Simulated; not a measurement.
Crystal: NbIr.

```
Ir Nb
1.0
     2.85035    0.00000    0.00000
     0.00000    2.85035    0.00000
     0.00000    0.00000    3.86100
Ir Nb
1 1
Cartesian
  0.0000 0.0000 0.0000
  1.4252 1.4252 1.9305
```

Below is the output of the program for this cell. Logs are shortened: lines on timing, memory, paths and dates and some standing lists are left out, and cuts for length are marked.

```text
Warning: RAYON_NUM_THREADS=1 ignored (pool sized by the plan → 1); use --threads N
LAPW: plane waves up to 8.122 Å⁻¹, error target 1.0e-3 eV per atom; small_component_spin mean_spin; Nb in spheres of 1.366 Å, 29 of its electrons in bands, Dirac shells []; Ir in spheres of 1.425 Å, 41 of its electrons in bands, Dirac shells [] (how accurate: hamiltonian.pseudopotentials.lapw.basis_error, Limitations)
Engine: dft, x86_64-unknown-linux-gnu
Pseudopotentials: kind: all_electron
Pseudopotential: Ir, LAPW, valence charge 41, lapw/all_electron/scalar/gaussian/Ir, Koelling and Harmon's equation, gaussian nucleus
Pseudopotential: Nb, LAPW, valence charge 29, lapw/all_electron/scalar/gaussian/Nb, Koelling and Harmon's equation, gaussian nucleus
Functional definition: PBEsol
  exchange = pbesol_x
  correlation = pbesol_c
Crystal: 2 atoms, lattice volume = 31.369 Å³
Basis set: ecut = 251.3192378664749 eV, 285 PW (Γ), exchange–correlation at level 2
Bands: 42, of which v1, the nominal top of the filled ones, is band 35 counted from 1 (34 counted from 0)
Symmetry: 16 space group operations
Space group: P4/mmm (ITA 123), of the structure as read, at distance tolerance 3.2e-5 Å
k-points: 60 of 567
Non-local potential: Ir, projectors of the file, none
Non-local potential: Nb, projectors of the file, none
Initial density: superposition of atomic densities (chi_scale 0.1, normalization cell, long waves kept (reshape's long-wave potential 0.00 eV rms))
Initial wavefunctions: plane waves of lowest kinetic energy (no species holds an atomic orbital)
[... 19 lines left out ...]
SCF converged after 12 iterations
Free energy (F): -588779.695837 eV
Harris-Foulkes:  -588779.695837 eV  (|F-HF|=8.03e-9)
Internal energy: -588779.679329 eV  (E = F + TS)
E sigma→0 (E₀):  -588779.687583 eV
Entropy (-TS):   -0.016508 eV (-8.254 meV/atom)
Fermi energy:    25.673757 eV
--- Per-component energies (eV) ---
  E_band       = -6633.269811
  E_kinetic    = 656094.723179
  E_xc         = -12520.608155
  E_electrostatic = -1232353.794353  (all electrons and nuclei)
  E_smearing   = -0.016508  (= −TS)
  E_closure    = 0.000000  (closes the sum)
  E_atoms      = -588757.541550  (free atoms, spherical and without spin; not in F)
  Σ components = -588779.695837   (vs F -588779.695837, Δ=0.00e0)
  Basis errors (estimates in eV, not in F): energy 2.0e-4 per atom: plane waves 1.6e-4 (8.1e-5 summed), levels above the bands 9.2e-104, relativity 3.8e-8, radial functions 3.8e-5, core shells 4.7e-7; eigenvalues (radial functions only) 3.5e-6; not estimated: angular momenta, meshes, grids; target (lapw.basis_error) 1.0e-3; muffin-tin radii Nb 1.366 Å, Ir 1.425 Å
--- Forces (eV/Å), atoms counted from 1 ---
  atom   1  Ir    -0.00000000     0.00000000     0.00000000
  atom   2  Nb     0.00000000    -0.00000000     0.00000000
  max |Σ_I F_I| component: 1.48e-31 eV/Å
--- Stress (GPa, compression-positive) ---
       -3.113589       0.000000       0.000000
        0.000000      -3.113589       0.000000
        0.000000       0.000000      -0.856547
  P = ⅓ Tr σ = -2.3612 GPa (-23.612 kbar)
--- Band table (eV; the first three rows and the last of 60) ---
  k-point 0: bands = ["-317.0485", "-317.0398", "-317.0398", "-258.8576", "-258.8448", "-258.8254", "-258.8254", "-258.7763", "-166.9121", "-166.9105", "-166.9032", "-166.9032", "-166.8879", "-66.3248", "-30.7300", "-30.7261", "-30.7261", "-30.7184", "-30.6807", "-30.6807", "-30.6689", "-29.0351", "-23.2065", "-23.0448", "-23.0448", "-5.1587", "-4.6235", "-4.6235", "17.1721", "19.7725", "20.1794", "23.4299", "23.4299", "24.7418", "25.4189", "27.2109", "29.5081", "30.1531", "30.2118", "30.2118", "37.1486", "37.1486"]
  k-point 1: bands = ["-317.0485", "-317.0398", "-317.0398", "-258.8576", "-258.8448", "-258.8254", "-258.8254", "-258.7763", "-166.9121", "-166.9105", "-166.9032", "-166.9032", "-166.8879", "-66.3248", "-30.7301", "-30.7261", "-30.7261", "-30.7184", "-30.6807", "-30.6807", "-30.6689", "-29.0367", "-23.2034", "-23.0446", "-23.0446", "-5.1792", "-4.6251", "-4.6251", "17.4672", "19.9573", "20.2949", "23.5600", "23.5600", "24.4790", "25.4602", "26.7831", "28.7452", "29.6255", "29.6255", "30.0643", "38.0642", "38.0642"]
  k-point 2: bands = ["-317.0485", "-317.0398", "-317.0398", "-258.8576", "-258.8448", "-258.8254", "-258.8254", "-258.7763", "-166.9121", "-166.9105", "-166.9032", "-166.9032", "-166.8879", "-66.3247", "-30.7301", "-30.7261", "-30.7261", "-30.7184", "-30.6807", "-30.6807", "-30.6689", "-29.0402", "-23.1965", "-23.0442", "-23.0442", "-5.2247", "-4.6285", "-4.6285", "18.2561", "20.4441", "20.6058", "23.8606", "23.9092", "23.9092", "25.4682", "25.5577", "27.5160", "28.4928", "28.4928", "29.8621", "40.1716", "40.1716"]
  k-point 59: bands = ["-317.0485", "-317.0398", "-317.0398", "-258.8576", "-258.8448", "-258.8254", "-258.8254", "-258.7763", "-166.9121", "-166.9105", "-166.9032", "-166.9032", "-166.8879", "-66.3032", "-30.7289", "-30.7288", "-30.7288", "-30.7165", "-30.6802", "-30.6802", "-30.6699", "-28.8174", "-23.2657", "-23.2652", "-23.1595", "-5.4546", "-5.4539", "-5.0174", "21.0530", "21.7211", "22.0268", "22.1812", "23.5358", "23.7706", "24.8225", "27.0621", "28.3016", "31.1643", "32.3321", "34.9976", "35.8265", "36.1655"]
```

Task: Write the input and the command behind it.

Result: Band structure with PBEsol, no spin polarisation. The files as run (others can give the same):

input.yaml
```yaml
crystal:
  lattice:
    - [2.850347435, 0.0, 0.0]
    - [0.0, 2.850347435, 0.0]
    - [0.0, 0.0, 3.861]
  atoms:
    - { symbol: Ir, position: [0.0, 0.0, 0.0] }
    - { symbol: Nb, position: [0.5, 0.5, 0.5] }
kpoints:
  mp_grid: { grid: [9, 9, 7] }
  band_path:
    path:
      - [0.0, 0.0, 0.0]
      - [0.0, 0.5, 0.0]
      - [0.5, 0.5, 0.0]
      - [0.0, 0.0, 0.0]
      - [0.0, 0.0, 0.5]
      - [0.0, 0.5, 0.5]
      - [0.5, 0.5, 0.5]
      - [0.0, 0.0, 0.5]
    npoints: 12
scf:
  occupations: { method: fermi_dirac, width: 0.05 }
hamiltonian:
  xc: pbesol
  pseudopotentials: { kind: all_electron, lapw: { basis_error: 0.001 } }
output:
  forces: true
  stress: true
  eigenvalues: true
```

Potentials or basis: all-electron LAPW, scalar-relativistic.
The run is started by
```sh
$ dft run input.yaml --threads 1 --pin off --max-ram 3072MiB --backend cpu --events-out ev --progress --plain --runs-dir out
```

Caveat: spin-orbit coupling is left out, which moves the levels of the heavy elements.

Time and hardware: the PBEsol band structure behind this (2 atoms in its input) needed 2.9 min (wall time) on one thread of Intel Xeon at 2.5 GHz (Skylake/Cascade Lake), with a peak memory of 0.44 GiB. The host was shared, and the program was a development build.
